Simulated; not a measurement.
## Mn$_{3}$AgN (Pm-3m)

Computed with an electronic-structure code, DFT PBE, scalar-relativistic, plane waves, PAW.

Plane waves to 420 eV, a k mesh through Γ of 10×10×10 on the computed 5-atom cell and Gaussian smearing (0.10 eV); collinear spin from starting moments 3.18 3.18 3.18 0 0 μB.

The structure is relaxed at this level of theory with its symmetry kept. Whether it is the stable form of this composition wasn't checked.

The structure is cubic, space group Pm-3m (No. 221). Conventional cell: a = 3.994 Å, b = 3.994 Å, c = 3.994 Å, α = 90.00°, β = 90.00°, γ = 90.00°. Mn (site symmetry 4/mmm) has 2 N at 2.00 Å as nearest neighbours. Ag (site symmetry m-3m) is surrounded by 12 Mn at 2.82 Å. N (site symmetry m-3m) has 6 Mn at 2.00 Å as nearest neighbours.

| Property | Result |
| --- | --- |
| Volume per atom | 12.74 Å³ |
| Formation energy from the elements' standard states (uncorrected) | -0.040 eV/atom |
| Kohn–Sham band gap | none (metal) |
| Density of states at the Fermi level | 2.06 states/eV per cell |
| Löwdin character within 0.5 eV of the Fermi level | Mn 3d 80 %, N 2p 8 % |
| Bader charges (e) | Mn (3 in the cell) 0.78, Ag (1 in the cell) -0.76, N (1 in the cell) -1.58 |
| Total moment | 9.90 μB per cell |
| Site moments (μB; atoms counted from 1 over the whole cell) | Mn (atom 1) 2.89, Mn (atom 2) 2.89, Mn (atom 3) 2.89, Ag (atom 4) 0.07, N (atom 5) -0.07 |

The run saw a state lower than the one given here. Moments started parallel, and an antiferromagnetic order may lie lower.

Only this magnetic start was tried.

Cost: 1 run of about 1.3 core-minutes, on Arm Neoverse V2 (shared hosts).